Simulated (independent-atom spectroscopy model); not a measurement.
Model calculation of the refractive index n = 1 − δ + i β from Henke atomic scattering factors, independent atoms; the tables cover 30 eV to 30 keV.

The intended calculation: Ba₂ZrO₄, density 5.945 g/cm³, photon energy 22162.9 eV.

Task: This was typed. What does the program do?

```yaml
formula: Ba4ZrO2
density: 5.945   # g/cm3
photon_energy: 22162.9   # eV
```

Result: It runs and returns δ = 2.071e-06, β = 6.706e-08. The atom counts were typed in reverse order, Ba₄ZrO₂ for Ba₂ZrO₄. The sound input gives δ = 2.132e-06 and β = 6.834e-08.
